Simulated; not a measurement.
Calculated field gradients at the nuclei for LaTaTiO₆

The cell is a Materials Project structure (computed, not necessarily an observed phase), taken as it stands.

```cif
data_LaTaTiO6
_symmetry_space_group_name_H-M 'C2'
_symmetry_Int_Tables_number 5
_cell_length_a 11.3142
_cell_length_b 8.9144
_cell_length_c 5.3081
_cell_angle_alpha 90.000
_cell_angle_beta 114.902
_cell_angle_gamma 90.000
loop_
_atom_site_label
_atom_site_type_symbol
_atom_site_symmetry_multiplicity
_atom_site_Wyckoff_symbol
_atom_site_fract_x
_atom_site_fract_y
_atom_site_fract_z
La1 La 2 b 0.5000 0.6946 0.5000
La2 La 2 a 0.5000 0.3047 0.0000
Ti Ti 4 c 0.2647 0.9177 0.7990
Ta Ta 4 c 0.7346 0.0814 0.7005
O7 O 4 c 0.6452 0.7576 0.2811
O9 O 4 c 0.3568 0.2460 0.2194
O11 O 4 c 0.1415 0.0429 0.8962
O13 O 4 c 0.8586 0.9562 0.6021
O15 O 4 c 0.3586 0.9185 0.2059
O17 O 4 c 0.6415 0.0799 0.2901
```

One atom of each set is listed; the run and its k-mesh use a cell of 18 atoms with edges of 7.20, 7.20, 5.31 Å.

The numbers come from a DFT calculation (r2SCAN, plane waves and PAW, scalar-relativistic, 500 eV cutoff, Γ-centred 4×4×5 k-points, Fermi–Dirac smearing 0.02 eV).

C_Q = eQV_zz/h, which is 24.18 MHz for Q = 1 b and V_zz = 10²¹ V/m²; η = (V_xx − V_yy)/V_zz.

La-139: I = 7/2, Q = 206.0 mb; Ti-47: I = 5/2, Q = 302.0 mb; ¹⁸¹Ta: I = 7/2, Q = 3170 mb; 17O: I = 5/2, Q = -25.58 mb. Nuclear quadrupole moments: year-2017 set (Pyykkö).

```tsv
site	atoms	first shell	V_xx, V_yy, V_zz (10²¹ V/m²)	η	C_Q (MHz)
La1	1	8 O at 2.44–2.85 Å	1.49, 3.76, -5.25	0.43	-26.1
La2	1	8 O at 2.42–2.85 Å	2.80, 5.45, -8.26	0.32	-41.1
Ti	2	6 O at 1.90–2.03 Å	0.60, 1.73, -2.33	0.48	-17.0
Ta	2	6 O at 1.94–2.05 Å	-0.019, -11.87, 11.89	1.00	911
O7	2	1 Ti at 1.90 Å, 1 Ta at 2.05 Å, 1 La at 2.44 Å	-0.071, -0.80, 0.88	0.84	-0.542
O9	2	1 Ta at 1.94 Å, 1 Ti at 2.03 Å, 1 La at 2.42 Å	-0.21, -1.28, 1.48	0.72	-0.918
O11	2	1 Ti at 2.02 Å, 1 Ta at 2.03 Å, 1 La at 2.45 Å; also 1 La at 2.85 Å	-0.035, -0.66, 0.69	0.90	-0.427
O13	2	1 Ti at 2.02 Å, 1 Ta at 2.03 Å, 1 La at 2.45 Å; also 1 La at 2.85 Å	0.009, 0.87, -0.88	0.98	0.546
O15	2	1 Ti at 1.96 Å, 1 Ta at 1.98 Å, angle 100°; also 1 La at 2.62 Å	-0.35, -1.12, 1.47	0.53	-0.908
O17	2	1 Ti at 1.97 Å, 1 Ta at 1.98 Å, angle 100°; also 1 La at 2.62 Å	-0.57, -1.05, 1.62	0.29	-0.999
```

At this cell the principal stresses reach 5 GPa in size with r2SCAN, which can matter for small gradients. The largest force is 0.5 eV/Å, so the atoms aren't at the calculated equilibrium and relaxing them would move these values. Without spin–orbit coupling the gradients at and beside Ta can be off by some per cent, at some sites by more. With these PAW files V_zz is typically within 2 to 3 % of all-electron values, but misses above 10 % occur on Ta. Where η is near 1 the sign of V_zz means little.

A run of the calculation behind this (18 atoms in its input) needed 2.7 min of wall time on one thread of Intel Xeon Platinum 8259CL (Skylake/Cascade Lake). The command was `dft run input.yaml --threads 1 --pin off --max-ram 2560MiB --backend cpu --events-out ev --progress --plain --runs-dir out`. The host was shared, so the time is rough. The program was a development build.
